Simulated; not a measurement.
# Ti3AlC (Pm-3m): further runs

One crystal, Ti3AlC, is run at these levels: LDA, PBE; tasks: relaxation of cell and atoms.

Everything below comes from runs of the program. Logs are shortened: lines on timing, memory, paths and dates and some standing lists are left out, and cuts for length are marked.

### Step 1. The structure

The structure is cubic, space group Pm-3m (No. 221). Conventional cell: a = 4.170 Å, b = 4.170 Å, c = 4.170 Å, α = 90.00°, β = 90.00°, γ = 90.00°. Around Ti (site symmetry 4/mmm) lie 2 C at 2.08 Å. Al (site symmetry m-3m) is surrounded by 12 Ti at 2.95 Å. Around C (site symmetry m-3m) lie 6 Ti at 2.08 Å.

The cell comes from a database or a generator and needn't be the stable form of this composition.

### Step 2. Relaxation of cell and atoms, LDA

input.yaml reads:

```yaml
crystal:
  lattice:
    - [4.16993733, 0.0, 0.0]
    - [0.0, 4.16993733, 0.0]
    - [0.0, 0.0, 4.16993733]
  atoms:
    - { symbol: Ti, position: [0.0, 0.5, 0.5] }
    - { symbol: Ti, position: [0.5, 0.0, 0.5] }
    - { symbol: Ti, position: [0.5, 0.5, 0.0] }
    - { symbol: Al, position: [0.0, 0.0, 0.0] }
    - { symbol: C, position: [0.5, 0.5, 0.5] }
hamiltonian:
  xc: lda
  pseudopotentials: { kind: paw }
kpoints:
  mp_grid: { grid: [5, 5, 5] }
scf:
  occupations: { method: fermi_dirac, width: 0.05 }
output:
  forces: true
  stress: true
  eigenvalues: true
relax:
  f_tol: 0.01
  max_steps: 40
  cell: { stress_tol: 0.05 }
```

Potentials or basis: built-in PAW.

Started as:

```
$ dft run input.yaml --threads 2 --pin off --max-ram 5632MiB --backend cpu --events-out ev --progress --plain --runs-dir out
```

Log:

```text
Warning: RAYON_NUM_THREADS=2 ignored (pool sized by the plan → 2); use --threads N
Engine: dft, aarch64-unknown-linux-gnu
Pseudopotentials: kind: paw
Pseudopotential: Ti, paw, valence charge 12, recommended cutoff 420 eV (normal), Ti.paw
Pseudopotential: Al, paw, valence charge 3, recommended cutoff 420 eV (normal), Al.paw
Pseudopotential: C, paw, valence charge 4, recommended cutoff 420 eV (normal), C.paw
Functional definition: SPW92
  exchange = slater_x
  correlation = pw_c
Crystal: 5 atoms, lattice volume = 72.508 Å³
Basis set: ecut = 420 eV, 1365 PW (Γ)
Bands: 27, of which v1, the nominal top of the filled ones, is band 22 counted from 1 (21 counted from 0)
Symmetry: 48 space group operations
Space group: Pm-3m (ITA 221), of the structure as read, at distance tolerance 4.2e-5 Å
k-points: 10 of 125
Non-local potential: Ti, projectors of the file, l = 0: 3, l = 1: 2, l = 2: 3, l = 3: 1
Non-local potential: Al, projectors of the file, l = 0: 2, l = 1: 2, l = 2: 1
Non-local potential: C, projectors of the file, l = 0: 2, l = 1: 2, l = 2: 1
PAW form: soft (Blöchl's): semilocal exchange-correlation on the pseudo side does not see the compensation charge
PAW frozen core: Ti, regenerated for the run's functional, and the local potential with it (the file was generated under x = pbe(κ = 0.804, μ = 0.2195149727645171), c = pbe(β = 0.06672455060314922))
PAW frozen core: Al, regenerated for the run's functional, and the local potential with it (the file was generated under x = pbe(κ = 0.804, μ = 0.2195149727645171), c = pbe(β = 0.06672455060314922))
PAW frozen core: C, regenerated for the run's functional, and the local potential with it (the file was generated under x = pbe(κ = 0.804, μ = 0.2195149727645171), c = pbe(β = 0.06672455060314922))
PAW one-centre angular grid: Ti, 590 points (default); XC on 64 Gauss nodes
PAW one-centre angular grid: Al, 110 points (default); XC on 64 Gauss nodes
PAW one-centre angular grid: C, 110 points (default); XC on 64 Gauss nodes
Initial density: superposition of atomic densities (neutral atoms: chi_scale 0, normalization atom), corrected by the library's trained network
Initial wavefunctions: pseudopotential atomic-orbital guess
Functional: x = slater, c = lda
SCF iter   1: F=—  HF=-8109.969725 eV  |F-HF|=—  |Δ(HF+E_count)|=         —  Δρ=9.05e-3  dr2=8.47e-2  ethr=1.77e-3  ⟨swp⟩=5.1  Hψ=1129  notcnv=0
preconditioner: auto → Resta (q_TF=auto, 2.501 Å⁻¹)  ε∞=18.3  [insulator: Δε(μ)=0.174 eV  Ē_g=4.565 eV  σ=0.050 eV  W_gap=0.61  n_scr=18 (ndim 8)  ℏωp=19.0 eV  f_vac=0.000  D(μ)=3.65/eV (n_scr^D=32)  ε∞_Penn≈18.3]
SCF iter   2: F=—  HF=-8109.952854 eV  |F-HF|=—  |Δ(HF+E_count)|=   1.69e-2  Δρ=3.81e-3  dr2=9.03e-3  ethr=1.97e-4  ⟨swp⟩=2.0  Hψ=496  notcnv=0
SCF iter   3: F=—  HF=-8109.951091 eV  |F-HF|=—  |Δ(HF+E_count)|=   1.76e-3  Δρ=1.29e-3  dr2=7.90e-4  ethr=2.10e-5  ⟨swp⟩=2.0  Hψ=414  notcnv=0
SCF iter   4: F=—  HF=-8109.950973 eV  |F-HF|=—  |Δ(HF+E_count)|=   1.18e-4  Δρ=3.28e-4  dr2=4.48e-5  ethr=1.84e-6  ⟨swp⟩=2.0  Hψ=304  notcnv=0
SCF iter   5: F=—  HF=-8109.950955 eV  |F-HF|=—  |Δ(HF+E_count)|=   1.73e-5  Δρ=5.56e-5  dr2=1.78e-6  ethr=1.04e-7  ⟨swp⟩=2.7  Hψ=435  notcnv=0
SCF iter   6: F=-8109.950955 eV  HF=-8109.950955 eV  |F-HF|=4.13e-8  |Δ(HF+E_count)|=   3.23e-7  Δρ=7.41e-6  dr2=6.09e-8  ethr=2.33e-10  ⟨swp⟩=3.0  Hψ=966  notcnv=0
SCF 1 converged in 6 iterations: F = -8109.950955 eV  dr2 = 6.09e-8
relax step   1: F+E_penalty+E_count = -8109.95095511 eV  Δ(F+E_penalty+E_count) = +0.000e0 eV  max|allowed force component| = 3.583e-29 eV/Å  Δτ_max = 0.0000 Å  P = -7.277 GPa  Ω = 72.508 Å³  (6 SCF iters, dr2 threshold 1.00e-7 eV, accepted)
Crystal: 5 atoms, lattice volume = 68.651 Å³
Basis set: ecut = 420 eV, 1357 PW (Γ)
Initial density: handed on by an earlier stage of this run
Initial wavefunctions: those handed on with the density
[... 55 lines left out ...]
iter 4 did not close the SCF: its close was put off for the readings that it lacked (scf_convergence_deferred on its scf_iter line)
SCF iter   4: F=-8110.028647 eV  HF=-8110.028647 eV  |F-HF|=2.32e-9  |Δ(HF+E_count)|=   7.65e-9  Δρ=1.77e-6  dr2=3.04e-9  ethr=6.35e-11  ⟨swp⟩=2.0  Hψ=345  notcnv=0
iter 5 did not close the SCF: its close was put off for the readings that it lacked (scf_convergence_deferred on its scf_iter line)
SCF iter   5: F=-8110.028647 eV  HF=-8110.028647 eV  |F-HF|=3.46e-11  |Δ(HF+E_count)|=   1.11e-9  Δρ=3.67e-7  dr2=7.55e-11  ethr=7.07e-12  ⟨swp⟩=2.0  Hψ=366  notcnv=0
SCF iter   6: F=-8110.028647 eV  HF=-8110.028647 eV  |F-HF|=2.73e-12  |Δ(HF+E_count)|=  9.09e-12  Δρ=4.27e-8  dr2=9.09e-13  ethr=1.00e-12  ⟨swp⟩=2.0  Hψ=705  notcnv=0
SCF 6 converged in 6 iterations: F = -8110.028647 eV  dr2 = 9.09e-13
relax step   6: F+E_penalty+E_count = -8110.02864737 eV  Δ(F+E_penalty+E_count) = -1.971e-5 eV  max|allowed force component| = 3.510e-29 eV/Å  Δτ_max = 0.0000 Å  P = +0.000 GPa  Ω = 69.218 Å³  energy of the carried Pulay correction = +1.650e-5 eV  (6 SCF iters, dr2 threshold 6.41e-9 eV, accepted)
iter 1 solved again at ethr=9.81e-9 eV; its pass at ethr=3.10e-3 eV (dr2=4.22e-6 eV) is discarded
SCF iter   1: F=—  HF=-8110.028595 eV  |F-HF|=—  |Δ(HF+E_count)|=         —  Δρ=2.39e-6  dr2=6.76e-10  ethr=9.81e-9  ⟨swp⟩=3.0  Hψ=1841  notcnv=0
SCF iter   2: F=—  HF=-8110.028595 eV  |F-HF|=—  |Δ(HF+E_count)|=  9.44e-10  Δρ=1.25e-6  dr2=1.92e-10  ethr=1.57e-12  ⟨swp⟩=2.4  Hψ=508  notcnv=0
iter 3 did not close the SCF: its close was put off for the readings that it lacked (scf_convergence_deferred on its scf_iter line)
SCF iter   3: F=-8110.028595 eV  HF=-8110.028595 eV  |F-HF|=1.55e-11  |Δ(HF+E_count)|=  1.64e-10  Δρ=2.50e-7  dr2=1.94e-11  ethr=1.00e-12  ⟨swp⟩=2.0  Hψ=341  notcnv=0
iter 4 did not close the SCF: its close was put off for the readings that it lacked (scf_convergence_deferred on its scf_iter line)
SCF iter   4: F=-8110.028595 eV  HF=-8110.028595 eV  |F-HF|=9.09e-13  |Δ(HF+E_count)|=  9.09e-13  Δρ=6.92e-8  dr2=6.20e-13  ethr=1.00e-12  ⟨swp⟩=1.0  Hψ=270  notcnv=0
iter 5 did not close the SCF: its close was put off for the readings that it lacked (scf_convergence_deferred on its scf_iter line)
SCF iter   5: F=-8110.028595 eV  HF=-8110.028595 eV  |F-HF|=9.09e-13  |Δ(HF+E_count)|=  9.09e-13  Δρ=1.26e-8  dr2=1.02e-13  ethr=1.00e-12  ⟨swp⟩=1.0  Hψ=270  notcnv=0
iter 6 did not close the SCF: its close was put off for the readings that it lacked (scf_convergence_deferred on its scf_iter line)
SCF iter   6: F=-8110.028595 eV  HF=-8110.028595 eV  |F-HF|=9.09e-13  |Δ(HF+E_count)|=    0.00e0  Δρ=5.37e-9  dr2=2.11e-14  ethr=1.00e-12  ⟨swp⟩=1.0  Hψ=270  notcnv=0
SCF iter   7: F=-8110.028595 eV  HF=-8110.028595 eV  |F-HF|=0.00e0  |Δ(HF+E_count)|=  9.09e-13  Δρ=8.16e-10  dr2=4.11e-16  ethr=1.00e-12  ⟨swp⟩=1.4  Hψ=590  notcnv=0
SCF 7 converged in 7 iterations: F = -8110.028595 eV  dr2 = 4.11e-16
relax step   7: F+E_penalty+E_count = -8110.02859548 eV  Δ(F+E_penalty+E_count) = +5.189e-5 eV  max|allowed force component| = 3.282e-29 eV/Å  Δτ_max = 0.0000 Å  P = -0.000 GPa  Ω = 69.218 Å³  stress off target by 1.75e-4 GPa  SCF on the basis re-selected at this cell (its energy is not comparable with the rows above)  (7 SCF iters)
basis re-selected at this cell: Δ(F+E_penalty+E_count) = +5.189e-5 eV, ΔP = -0.000 GPa vs the last step (what re-selecting the basis moved, of the pressure what is left beyond the Pulay correction that the steps carried, after the strain that the cell walked since its last selection, with what the two solves' SCF thresholds leave and, on support functions, any second-order correction that the steps lacked; it is no measure of the basis error at this ecutwfc). This SCF's stress stands 1.75e-4 GPa from its target on what of the cell is left free (relax.cell.stress_tol is 5.00e-2 GPa) and its largest allowed force component is 3.28e-29 eV/Å (relax.f_tol is 1.00e-2 eV/Å): within both
SCF converged after 7 iterations
Free energy (F): -8110.028595 eV
Harris-Foulkes:  -8110.028595 eV  (|F-HF|=0.00e0)
Internal energy: -8110.000542 eV  (E = F + TS)
E sigma→0 (E₀):  -8110.014569 eV
Entropy (-TS):   -0.028054 eV (-5.611 meV/atom)
Fermi energy:    12.786286 eV
--- Per-component energies (eV) ---
  E_band       = -448.166986
  E_kinetic    = 937.277856
  E_local      = -3025.198447  (includes V_loc(G=0)·N_el)
  E_nonlocal   = 73.125973
  E_hartree    = 1275.673840
  E_xc         = -381.037412
  E_vxc        = -458.790374  (∫ρ·V_xc dr)
  E_paw        = -3531.832657  (= ΣΔE_a)
  E_vpaw       = -525.929948  (= ΣTr[D̂ρ^β])
  E_aug_tail   = 0.000273  (compensation charges beyond the density's cutoff)
  E_ewald      = -3459.106368
  E_core_change = 1.096400  (= ΣΔE_core)
  E_smearing   = -0.028054  (= −TS)
  E_closure    = 0.000000  (closes the sum)
  Σ components = -8110.028595   (vs F -8110.028595, Δ=0.00e0)
--- Forces (eV/Å), atoms counted from 1 ---
  atom   1  Ti    -0.00000000     0.00000000    -0.00000000
  atom   2  Ti     0.00000000    -0.00000000     0.00000000
  atom   3  Ti     0.00000000     0.00000000    -0.00000000
  atom   4  Al    -0.00000000     0.00000000    -0.00000000
  atom   5  C      0.00000000    -0.00000000     0.00000000
  max |Σ_I F_I| component: 2.52e-29 eV/Å
--- Stress (GPa, compression-positive) ---
       -0.000175       0.000000      -0.000000
        0.000000      -0.000175       0.000000
       -0.000000       0.000000      -0.000175
  P = ⅓ Tr σ = -0.0002 GPa (-0.002 kbar)
--- Band table (eV; the first three rows and the last of 10) ---
  k-point 0: bands = ["-43.4920", "-43.3502", "-43.3502", "-20.2964", "-20.2964", "-20.2964", "-19.9707", "-19.9707", "-19.9707", "-19.7883", "-19.7883", "-19.7883", "0.9156", "5.6964", "10.8703", "10.8703", "10.9507", "10.9507", "10.9507", "11.1304", "11.1304", "11.1304", "14.1940", "14.1940", "14.1940", "14.9957", "14.9957"]
  k-point 1: bands = ["-43.4801", "-43.3621", "-43.3500", "-20.2692", "-20.2692", "-20.2538", "-19.9801", "-19.9801", "-19.9741", "-19.8427", "-19.8069", "-19.8069", "1.1940", "5.9521", "9.6652", "10.5375", "10.5375", "10.9272", "11.2161", "11.2715", "11.2902", "11.2902", "13.7164", "13.9665", "14.1080", "14.1080", "15.0072"]
  k-point 2: bands = ["-43.4525", "-43.3899", "-43.3498", "-20.2132", "-20.2132", "-20.1373", "-20.0081", "-20.0081", "-19.9797", "-19.9781", "-19.8364", "-19.8364", "1.7388", "6.3424", "8.7601", "9.6767", "10.1995", "10.1995", "11.2118", "11.2118", "11.5602", "11.9863", "13.4369", "13.5413", "14.2681", "14.2681", "14.7846"]
  k-point 9: bands = ["-43.4059", "-43.3923", "-43.3923", "-20.5207", "-20.2141", "-20.2094", "-20.2094", "-19.8438", "-19.8438", "-19.8285", "-19.7823", "-19.7823", "3.4545", "7.4077", "7.5745", "7.5745", "7.7849", "10.8325", "11.1467", "11.1467", "12.9942", "12.9942", "13.1882", "13.1882", "13.2039", "13.4227", "14.7261"]
--- Relaxed structure (5 steps of the walk, 5 accepted, 2 SCFs on fresh bases) ---
  F+E_penalty+E_count = -8110.02859548 eV   max|allowed force component| = 3.282e-29 eV/Å   (the final SCF, on the basis selected at the relaxed cell)
  cell:  # Å, volume = 69.2180 Å³
    - [4.105881587538954, -2.2669800387058087e-34, -5.76775894803469e-34]
    - [-2.2669800387058087e-34, 4.105881587538954, 0.0]
    - [-3.841829003647455e-34, 0.0, 4.105881587538954]
  atoms:
    - { symbol: Ti, position: [3.0790709659505124e-36, 0.49999999999999994, 0.49999999999999994] }
    - { symbol: Ti, position: [0.49999999999999994, -3.848838707529095e-37, 0.49999999999999994] }
    - { symbol: Ti, position: [0.49999999999999994, 0.49999999999999994, -5.773258061125285e-37] }
    - { symbol: Al, position: [1.4625587088156417e-35, 5.388374190407087e-36, -1.0584306445418824e-36] }
    - { symbol: C, position: [0.49999999999999994, 0.49999999999999994, 0.49999999999999994] }
```

Run time: 6 s. Hardware: 2 threads of Arm Neoverse V1, shared host; peak memory 0.33 GiB.

What came out:

* Free energy: -8110.0286 eV
* Relaxed volume: 13.84 Å³/atom
* Relaxed cell: a = 4.106 Å, b = 4.106 Å, c = 4.106 Å, α = 90.00°, β = 90.00°, γ = 90.00°
* Space group after relaxing (to 0.05 Å): Pm-3m (No. 221)
* Energy gained by relaxing: 15.5 meV/atom
* Ionic steps: 7
* Pressure after relaxing: 0.0 GPa
* Band gap on the k mesh: none (metal or under the smearing width)

The path:
| step | energy change (eV) | largest force (eV/Å) | volume (Å³) |
| --- | --- | --- | --- |
| 1 | 0.0000 | 0.0000 | 72.51 |
| 2 | -0.0775 | 0.0000 | 68.65 |
| 3 | -0.0797 | 0.0000 | 69.28 |
| 4 | -0.0797 | 0.0000 | 69.24 |
| 5 | -0.0777 | 0.0000 | 69.24 |
| 6 | -0.0777 | 0.0000 | 69.22 |
| 7 | -0.0776 | 0.0000 | 69.22 |

Final structure:
```
Ti Al C
1.0
     4.10588    0.00000    0.00000
     0.00000    4.10588    0.00000
     0.00000    0.00000    4.10588
Ti Al C
3 1 1
Direct
  0.00000 0.50000 0.50000
  0.50000 0.00000 0.50000
  0.50000 0.50000 0.00000
  0.00000 0.00000 0.00000
  0.50000 0.50000 0.50000
```

Caveat: the plane-wave basis is chosen anew once the cell has moved, so the energies of steps on either side of that aren't comparable; the PAW data sets come from PBE, with cores solved anew for the run's functional, which leaves a small shift of forces and pressure.

### Step 3. Relaxation of cell and atoms, PBE

input.yaml, as its differences from that of step 2:

```diff
@@ -12,3 +12,3 @@
 hamiltonian:
-  xc: lda
+  xc: pbe
   pseudopotentials: { kind: paw }
```

Potentials or basis: built-in PAW.

Started as:

```
$ dft run input.yaml --threads 2 --pin off --max-ram 5632MiB --backend cpu --events-out ev --progress --plain --runs-dir out
```

It took 3.6 s on 2 threads of Arm Neoverse V1, shared host; peak memory 0.34 GiB.

It converged, with:

```yaml
Free_energy: -8290.4773 eV
Relaxed_volume: 14.60 Å³/atom
Relaxed_cell: a = 4.179 Å, b = 4.179 Å, c = 4.179 Å, α = 90.00°, β = 90.00°, γ = 90.00°
Space_group_after_relaxing_to_0.05_Å: Pm-3m (No. 221)
Energy_gained_by_relaxing: 0.3 meV/atom
Ionic_steps: 4
Pressure_after_relaxing: 0.0 GPa
Band_gap_on_the_k_mesh: none (metal or under the smearing width)
```

Step by step:
| step | energy change (eV) | largest force (eV/Å) | volume (Å³) |
| --- | --- | --- | --- |
| 1 | 0.0000 | 0.0000 | 72.51 |
| 2 | -0.0012 | 0.0000 | 73.06 |
| 3 | -0.0012 | 0.0000 | 72.99 |
| 4 | -0.0015 | 0.0000 | 72.99 |

Final structure:
```cif
data_structure
_symmetry_space_group_name_H-M 'P 1'
_symmetry_Int_Tables_number 1
_cell_length_a 4.1791
_cell_length_b 4.1791
_cell_length_c 4.1791
_cell_angle_alpha 90.000
_cell_angle_beta 90.000
_cell_angle_gamma 90.000
_cell_volume 72.99
loop_
_atom_site_label
_atom_site_type_symbol
_atom_site_fract_x
_atom_site_fract_y
_atom_site_fract_z
_atom_site_occupancy
Ti1 Ti 0.00000 0.50000 0.50000 1
Ti2 Ti 0.50000 0.00000 0.50000 1
Ti3 Ti 0.50000 0.50000 0.00000 1
Al1 Al 0.00000 0.00000 0.00000 1
C1 C 0.50000 0.50000 0.50000 1
```

Levels at points of the mesh, in eV from the Fermi level:
```csv
k point,band 18,band 19,band 20,band 21,band 22,band 23,band 24,band 25,band 26,band 27
"(0.00, 0.00, 0.00)",-1.82,-1.82,-1.53,-1.53,-1.53,1.32,1.32,1.32,2.07,2.07
```

Caveat: the plane-wave basis is chosen anew once the cell has moved, so the energies of steps on either side of that aren't comparable.
